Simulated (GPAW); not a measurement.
Runs of GPAW 26.7.0 on GaAs. Symmetry: P6_3mc, No. 186, hexagonal system. Conventional cell: a = 3.994 Å, b = 3.994 Å, c = 6.586 Å, α = 90.00°, β = 90.00°, γ = 120.00°. As (site symmetry 3m) has 4 Ga at 2.45 to 2.46 Å as nearest neighbours. Around Ga (site symmetry 3m) lie 4 As at 2.45 to 2.46 Å. Measurements of this composition are mostly on another form, of space group No. 216.

```csv
task,level,potentials or basis,cell,k mesh,cutoff (eV),smearing,response ecut,maxiter,response k mesh,response bands,kernels,other keys,mesh quality,gap on the mesh (eV),largest force (eV/Å)
dielectric tensor,LDA,"the program's PAW data sets (release 1.2.1) made for this functional, pw",as given,6 × 6 × 4,500,fermi-dirac 0.001 eV,80 eV,150,10 × 10 × 5,48,["RPA"],-,not flagged,0.31,-
Born charges,vdW-DF-cx,"GPAW PAW data sets (gpaw-data 1.2.1), pw",atoms relaxed,4 × 4 × 2,660,fermi-dirac 0.01 eV,-,75,-,-,-,"several, not listed",coarse,0.52,-
electron localisation function,vdW-DF-cx,"GPAW PAW data sets (gpaw-data 1.2.1), pw",as given,4 × 4 × 2,660,fermi-dirac 0.01 eV,-,150,-,-,-,-,coarse,0.53,0.04
dielectric tensor,AM05,"PAW data sets generated in the run's folder for this functional, pw",as given,6 × 6 × 4,500,fermi-dirac 0.001 eV,80 eV,150,10 × 10 × 5,48,["RPA"],-,not flagged,0.52,-
single point,PBE,"GPAW PAW data sets (gpaw-data 1.2.1), pw",as given,6 × 6 × 4,500,fermi-dirac 0.05 eV,-,120,-,-,-,-,not flagged,0.53,(a)
```

Alike in all rows: no spin polarisation.

Estimate the missing entries.

(a) 0.02.

Caveats: some runs use coarse meshes; the gap is small at this level, which inflates the dielectric constant (some runs); the long-wavelength limit can be off by a per cent or two (some runs); an odd mesh through Γ misses points on the zone boundary, where band edges often lie (some runs); the PAW data sets were made with another functional, which shifts forces and pressure a little (some runs); the LO-TO splitting is left out (some runs); the cutoff is short for stress and forces, so pressures can be off by a GPa or more (some runs).

A k mesh can miss the band edges, and the runs leave out spin-orbit coupling on As, Ga.

Cost: 5 timed runs behind this (inputs of 4 atoms) needed 8.9 s to 2.8 min of wall time each (median 2 min), on one thread of various Intel Xeon processors. For example: PBE single point, 54 s. The hosts were shared, so the times are rough.
